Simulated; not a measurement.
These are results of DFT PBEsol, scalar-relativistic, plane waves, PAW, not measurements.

Settings: cutoff 420 eV, Γ-centred mesh 6×6×6 on the computed 4-atom cell, Gaussian smearing of 0.10 eV; no spin polarisation.

```
Rb Hg
1.0
     6.33022    0.00000    0.00000
     0.00000    6.33022    0.00000
     0.00000    0.00000    6.33022
Rb Hg
3 1
Direct
  0.00000 0.50000 0.50000
  0.52103 0.01611 0.52370
  0.50000 0.50000 0.00000
  0.00000 0.00000 0.00000
```

(1) Is this geometry at equilibrium? Which atom feels the largest force?

(2) Give all forces and the stress.

Spin–orbit coupling is left out, which can shift energies with elements as heavy as these.

Answers

(1) It isn't. Atom 2 (Rb) feels (-0.04, -0.10, -0.04) eV/Å, 0.112 eV/Å in size.

(2)
```
atom Fx Fy Fz
 Rb1   0.057   0.044  -0.016
 Rb2  -0.038  -0.096  -0.043
 Rb3  -0.014   0.044   0.064
 Hg4  -0.004   0.009  -0.005
```
Stress (GPa, compression positive):
```
-0.39  0.01  0.00
 0.01 -0.38  0.01
 0.00  0.01 -0.39
```

The PBEsol single point behind this (4 atoms in its input) needed 68 s on one thread (processor not recorded). Launch command: `dft run input.yaml --threads 1 --pin off --max-ram 1331MiB --backend cpu --events-out ev --progress --plain --runs-dir out`. The program was a development build.
